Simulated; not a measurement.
# Trial inputs on Cs$_{2}$KInCl$_{6}$

All trials start from this input:

```yaml
crystal:
  lattice:
    - [0.0, 5.578127, 5.578127]
    - [5.578127, 0.0, 5.578127]
    - [5.578127, 5.578127, 0.0]
  atoms:
    - { symbol: K, position: [0.5, 0.5, 0.5] }
    - { symbol: Cs, position: [0.75, 0.75, 0.75] }
    - { symbol: Cs, position: [0.25, 0.25, 0.25] }
    - { symbol: In, position: [0.0, 0.0, 0.0] }
    - { symbol: Cl, position: [0.771426, 0.228574, 0.228574] }
    - { symbol: Cl, position: [0.228574, 0.228574, 0.771426] }
    - { symbol: Cl, position: [0.228574, 0.771426, 0.771426] }
    - { symbol: Cl, position: [0.228574, 0.771426, 0.228574] }
    - { symbol: Cl, position: [0.771426, 0.228574, 0.771426] }
    - { symbol: Cl, position: [0.771426, 0.771426, 0.228574] }
basis:
  ecutwfc: 420
kpoints:
  mp_grid: { grid: [2, 2, 2] }
hamiltonian:
  xc: pbe
scf:
  occupations: { method: gaussian, width: 0.1 }
output:
  forces: true
  stress: true
  eigenvalues: true
```

Command:

```bash
dft run input.yaml --threads 2 --pin off --max-ram 2662MiB --backend cpu --events-out ev --progress --plain --runs-dir out
```

The run converges in 6 SCF iterations on 3 irreducible k-points: pressure 0.02 GPa, largest force 0.003 eV/Å, gap on the sampled k-points 3.45 eV.

These settings were drawn at random to show what each does; none of the numbers is a converged property of the crystal. Each trial's input is given as a difference from the reference's; energies are extrapolated to zero smearing where there is one, and pressure is positive in compression. Charged cells sit in a uniform background, and their pressures hang on that convention.

Trial 1:

```diff
 scf:
-  occupations: { method: gaussian, width: 0.1 }
+  occupations: { method: fermi_dirac }
+  lower_state_search: "off"
```

The run converges in 6 SCF iterations on 3 irreducible k-points: the reference's energy to 0.01 meV per atom, pressure 0.02 GPa, largest force 0.003 eV/Å, gap on the sampled k-points 3.45 eV.

Trial 2:

```diff
 kpoints:
-  mp_grid: { grid: [2, 2, 2] }
+  mp_grid: { kspacing: 1.0 }
 hamiltonian:
-  xc: pbe
+  xc: revpbe
 scf:
+  lower_state_search: "off"
+  mixing: { beta: 0.98, preconditioner: kerker_dos, q_tf: 0.98 }
+  convergence: { dr2_threshold: "1e-3 eV" }
+  max_iter: 68
```

The run converges in 6 SCF iterations on 1 irreducible k-point: pressure 3.34 GPa, largest force 0.112 eV/Å, gap on the sampled k-points 3.53 eV. It warns that the SCF threshold is loose for the forces; that the SCF threshold is loose for the stress. Forces of revPBE on these PAW sets can be off by 10 %.

Trial 3:

```diff
+total_charge: -0.1
 basis:
-  ecutwfc: 420
+  ecutwfc: "24 Ha"
 kpoints:
+  band_path: { path: [[0, 0, 0], [0.5, 0, 0], [0.5, 0.5, 0.5]], npoints: 8 }
 hamiltonian:
-  xc: pbe
+  xc: rpbe
```

The run converges in 7 SCF iterations on 3 irreducible k-points: pressure 1.70 GPa (with the neutralising background of the charged cell), largest force 0.188 eV/Å, no gap. Forces of RPBE on these PAW sets can be off by 10 %.

Trial 4:

```diff
 basis:
-  ecutwfc: 420
+  ecutwfc: "16 Ha"
 hamiltonian:
+  dispersion: rvv10
 scf:
+  max_iter: 56
```

The program refuses the input:

```text
Error: inconsistent input (hamiltonian.dispersion, hamiltonian.xc): `dispersion: rvv10` has no transferable b for PBE exchange — Sabatini et al. (2013) fitted b=6.3 to rPW86, and the PBE refits of Peng & Perdew (2017) are task-dependent (b=6.6 S22 / b=10.0 layered). Use `xc: {exchange: rpw86 …
```

Next try, with these keys changed back:

```diff
 hamiltonian:
-  dispersion: rvv10
```

The run converges in 6 SCF iterations on 3 irreducible k-points: energy 0.08 meV per atom below the reference, pressure 0.02 GPa, largest force 0.003 eV/Å, gap on the sampled k-points 3.45 eV.

Trial 5:

```diff
 basis:
-  ecutwfc: 420
+  ecutwfc: 150
 kpoints:
-  mp_grid: { grid: [2, 2, 2] }
+  mp_grid: { kspacing: 0.64 }
 scf:
-  occupations: { method: gaussian, width: 0.1 }
+  occupations: { method: fixed }
```

The run converges in 9 SCF iterations on 3 irreducible k-points: energy 7.22 eV per atom above the reference, pressure -0.24 GPa (unreliable at so low a cutoff), largest force 0.101 eV/Å (unreliable too), gap on the sampled k-points 2.32 eV. It warns that the cutoff lies under the recommended one, 420 eV for these potentials.

Trial 6:

```diff
 scf:
+  max_iter: 80
+  convergence: { dr2_threshold: "1e-6 eV" }
+magnetization:
+  spin_polarized: true
+  initial_magnetization: 4.0
+  spin_locking: { lock_magnetization: hard }
```

The run converges in 8 SCF iterations on 3 irreducible k-points: energy 1.05 eV per atom above the reference, pressure 4.17 GPa, largest force 1.127 eV/Å, cell moment 4.00 μB. It warns that the SCF threshold is loose for the forces; that the SCF threshold is loose for the stress.

Trial 7 (volume scaled):

```diff
 crystal:
   lattice:
-    - [0.0, 5.578127, 5.578127]
-    - [5.578127, 0.0, 5.578127]
-    - [5.578127, 5.578127, 0.0]
+    - [0.0, 6.1801834586, 6.1801834586]
+    - [6.1801834586, 0.0, 6.1801834586]
+    - [6.1801834586, 6.1801834586, 0.0]
-basis:
-  ecutwfc: 420
+basis: {}
 scf:
-  occupations: { method: gaussian, width: 0.1 }
+  occupations: { method: fermi_dirac, width: "600 K" }
```

The run converges in 7 SCF iterations on 3 irreducible k-points: energy 174 meV per atom above the reference, pressure -3.28 GPa, largest force 0.860 eV/Å, gap on the sampled k-points 1.86 eV.

Trial 8:

```diff
 scf:
+  max_iter: 40
+relax:
+  adjacent_minimum: "off"
+  f_tol: 0.02
+elastic: {}
```

The program refuses the input:

```text
Error: YAML parse error: relax, elastic: an input makes one kind of run: give each of these sections an input of its own (the manual's quickstart, § A run on a saved structure, says how one follows another)
```

Next try, with these keys changed back:

```diff
-relax:
-  adjacent_minimum: "off"
-  f_tol: 0.02
-elastic: {}
```

The run converges in 6 SCF iterations on 3 irreducible k-points: the reference's energy to 0.01 meV per atom, pressure 0.02 GPa, largest force 0.003 eV/Å, gap on the sampled k-points 3.45 eV.

Trial 9:

```diff
 crystal:
   lattice:
-    - [0.0, 5.578127, 5.578127]
-    - [5.578127, 0.0, 5.578127]
-    - [5.578127, 5.578127, 0.0]
+    - [0.0, 5.4330752672, 5.4330752672]
+    - [5.4330752672, 0.0, 5.4330752672]
+    - [5.4330752672, 5.4330752672, 0.0]
+total_charge: 1
 kpoints:
-  mp_grid: { grid: [2, 2, 2] }
+  mp_grid: { grid: [1, 1, 1], shift: [0.5, 0.5, 0] }
 hamiltonian:
-  xc: pbe
+  xc: mbj
 scf:
-  occupations: { method: gaussian, width: 0.1 }
+  occupations: { method: fixed }
+  max_iter: 67
+relax:
+  adjacent_minimum: "off"
+  f_tol: 0.007
+  max_steps: 30
```

The program refuses the input:

```text
Error: YAML parse error: error: line 23 column 7: hamiltonian.xc: unknown variant `mbj`, expected one of `lda`, `lda-pw`, `pw92`, `pbe`, `pbesol`, `rpbe`, `revpbe`, `blyp`, `pbe0`, `revpbe0`, `b3lyp`, `b3lyp5`, `hse06`, `wpbeh`, `hiss`, `lc_wpbe`, `cam_b3lyp`, `hf`, `r2scan` …
```

Next try, with these keys changed back:

```diff
 hamiltonian:
-  xc: mbj
+  xc: pbe
```

The program refuses the input:

```text
Error: inconsistent input (scf.occupations.method, magnetization): a σ = 0 step fill (method: fixed, or a smearing width below the step floor) cannot realise an odd electron count (81) without a locked total moment — the per-k integer fill puts the same N_el/2 bands in each spin channel …
```

Next try, with these keys changed back:

```diff
 scf:
-  occupations: { method: fixed }
+  occupations: { method: gaussian, width: 0.1 }
```

The relaxation ends after 5 steps and 28 SCF iterations, 3.28 meV per atom in free energy under its start, at 32.08 Å³/atom: pressure 2.00 GPa (with the neutralising background of the charged cell), largest force 0.003 eV/Å, no gap. It warns that the SCF threshold is loose for the stress.

Trial 10:

```diff
 basis:
+  precision: f64
 hamiltonian:
+  dispersion: none
 scf:
-  occupations: { method: gaussian, width: 0.1 }
+  occupations: { method: gaussian, width: 0.03 }
+  max_iter: 86
+phonons:
+  method: fd
```

The program refuses the input:

```text
Error: invalid value for `phonons.supercell`: required by the finite-displacement method on a deck with neither qmesh nor qpoints — the diagonal repeat sets the real-space truncation of the force constants; set supercell: [n1, n2, n3], or qmesh: [n1, n2 …
```

Next try, with these keys changed back:

```diff
-phonons:
-  method: fd
```

The run converges in 6 SCF iterations on 3 irreducible k-points: pressure 0.02 GPa, largest force 0.003 eV/Å, gap on the sampled k-points 3.45 eV.

Trial 11:

```diff
 basis:
+  ecutrho_ratio: 2
 hamiltonian:
-  xc: pbe
+  xc: blyp
 scf:
+  max_iter: 52
```

The run converges in 6 SCF iterations on 3 irreducible k-points: pressure 1.22 GPa, largest force 0.204 eV/Å, gap on the sampled k-points 3.37 eV. It warns that the density cutoff lies under the recommended one. Forces of BLYP on these PAW sets can be off by 10 %.

Trial 12:

```diff
 crystal:
   atoms:
-    - { symbol: K, position: [0.5, 0.5, 0.5] }
-    - { symbol: Cs, position: [0.75, 0.75, 0.75] }
-    - { symbol: Cs, position: [0.25, 0.25, 0.25] }
-    - { symbol: In, position: [0.0, 0.0, 0.0] }
-    - { symbol: Cl, position: [0.771426, 0.228574, 0.228574] }
-    - { symbol: Cl, position: [0.228574, 0.228574, 0.771426] }
-    - { symbol: Cl, position: [0.228574, 0.771426, 0.771426] }
-    - { symbol: Cl, position: [0.228574, 0.771426, 0.228574] }
-    - { symbol: Cl, position: [0.771426, 0.228574, 0.771426] }
-    - { symbol: Cl, position: [0.771426, 0.771426, 0.228574] }
+    - { symbol: K, position: [0.939, 1.143, 0.522] }
+    - { symbol: Cs, position: [1.189, 1.393, 0.772] }
+    - { symbol: Cs, position: [0.689, 0.893, 0.272] }
+    - { symbol: In, position: [0.439, 0.643, 0.022] }
+    - { symbol: Cl, position: [1.210426, 0.871574, 0.250574] }
+    - { symbol: Cl, position: [0.667574, 0.871574, 0.793426] }
+    - { symbol: Cl, position: [0.667574, 1.414426, 0.793426] }
+    - { symbol: Cl, position: [0.667574, 1.414426, 0.250574] }
+    - { symbol: Cl, position: [1.210426, 0.871574, 0.793426] }
+    - { symbol: Cl, position: [1.210426, 1.414426, 0.250574] }
 basis:
-  ecutwfc: 420
+  ecutwfc: "38 Ry"
+  ecutrho_ratio: 0
 scf:
+  max_iter: 100
 output:
+  efg: {}
```

The program refuses the input:

```text
Error: invalid value for `basis.ecutrho_ratio`: must be in [1, 1024]; got 0
```

Next try, with these keys changed back:

```diff
 basis:
-  ecutrho_ratio: 0
```

The run converges in 6 SCF iterations on 3 irreducible k-points: energy 0.31 meV per atom below the reference, pressure 0.02 GPa, largest force 0.003 eV/Å, gap on the sampled k-points 3.45 eV. It warns that field gradients leave spin–orbit coupling out.